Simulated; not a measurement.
# MgSb₂O₆: field gradients at two levels of theory

Cell: a computed structure from the Materials Project (it need not be an observed phase), atoms as given.

Space group P4_2/mnm (No. 136); a = 4.6624, c = 9.2637 Å.

| site | Wyckoff | site symmetry | x | y | z |
| --- | --- | --- | --- | --- | --- |
| Mg | 2a | m.mm | 0.0000 | 0.0000 | 0.0000 |
| Sb | 4e | 2.mm | 0.5000 | 0.5000 | 0.8323 |
| O7 | 8j | ..m | 0.6984 | 0.6984 | 0.6719 |
| O13 | 4f | m.2m | 0.3099 | 0.3099 | 0.0000 |

One atom of each set is listed.

First run. The numbers come from a DFT calculation (PBE, plane waves and PAW, scalar-relativistic, 420 eV cutoff, Γ-centred 5×5×3 k-points, Fermi–Dirac smearing 0.02 eV).

| site | V_zz (10²¹ V/m²) | η |
| --- | --- | --- |
| Mg | 0.71 | 0.01 |
| Sb | -4.19 | 0.27 |
| O7 | 11.62 | 0.82 |
| O13 | -10.43 | 0.93 |

Second run. The same atoms and settings, except that spin–orbit coupling is included (fully relativistic PAW files).

**Question.** What does the second run give?

**Answer.** 

```json
{"site": "Mg", "V_zz": "0.71", "η": "0.02", "change of V_zz": "0.00"}
{"site": "Sb", "V_zz": "-4.13", "η": "0.26", "change of V_zz": "+0.06"}
{"site": "O7", "V_zz": "11.64", "η": "0.82", "change of V_zz": "+0.02"}
{"site": "O13", "V_zz": "-10.45", "η": "0.93", "change of V_zz": "-0.02"}
```

The largest change of V_zz is on Sb, from -4.19 to -4.13. In per cent, |V_zz| changes by 0 on Mg, -1 on Sb, 0 on O (all sites that start above 0.5).

At this cell the PBE pressure is 9 GPa, so with PBE the cell would grow if it were relaxed. The entry's cell may itself be off. The largest force is 0.4 eV/Å, so the atoms aren't at the calculated equilibrium and relaxing them would move these values. With these PAW files V_zz is typically within 2 to 3 % of all-electron values, but misses above 10 % occur on Sb.

Cost: of two timed runs behind this (inputs of 18 atoms), the shorter needed 38 s of wall time and the longer 5.6 min, on one thread of Arm Neoverse N1. Launch command: `dft run input.yaml --threads 1 --pin off --max-ram 2560MiB --backend cpu --events-out ev --progress --plain --runs-dir out`. The hosts were shared with other jobs. The program was a development build.
